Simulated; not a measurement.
# Two states of EuBPd$_{3}$

```
Eu Pd B
1.0
     4.22879    0.00000    0.00000
     0.00000    4.22879    0.00000
     0.00000    0.00000    4.22879
Eu Pd B
1 3 1
Direct
  0.00000 0.00000 0.00000
  0.00000 0.50000 0.50000
  0.50000 0.00000 0.50000
  0.50000 0.50000 0.00000
  0.50000 0.50000 0.50000
```

Level: PBE; 420 eV; 6×6×6 Γ-centred mesh; fermi-dirac occupations (width 0.1 eV); the program, fixed geometry.

State A: Eu1 up (collinear spin). State B: no moments (no spin polarisation).

**Question.** Which state is lower, and how do they differ?

**Answer.** State A is lower by 1361.4 meV an atom at zero smearing; in free energy at this smearing B lies +1290.6 meV an atom from A.

| state | free energy (meV/atom) | largest moment in a small sphere (μB) | net moment (μB/cell) | gap on mesh (eV) | pressure (GPa) | largest force (eV/Å) |
| --- | --- | --- | --- | --- | --- | --- |
| A | 0.0 | 6.58 | 6.74 | metal | 14.5 | 0.00 |
| B | 1290.6 | 0.00 | 0.00 | metal | 12.4 | 0.00 |

Origin: a database entry at a rescaled volume. Caveats: atoms or cell far from equilibrium; f shells without a U or exact exchange are poorly placed; open f shell without moments.

Of two timed runs behind this (inputs of 5 atoms), the shorter took 39 s of wall time and the longer 68 s, on one thread of Arm Neoverse V1. Launch command: `dft run input.yaml --threads 1 --pin off --max-ram 2560MiB --backend cpu --events-out ev --progress --plain --runs-dir out`. The hosts were shared, and the program was a development build.
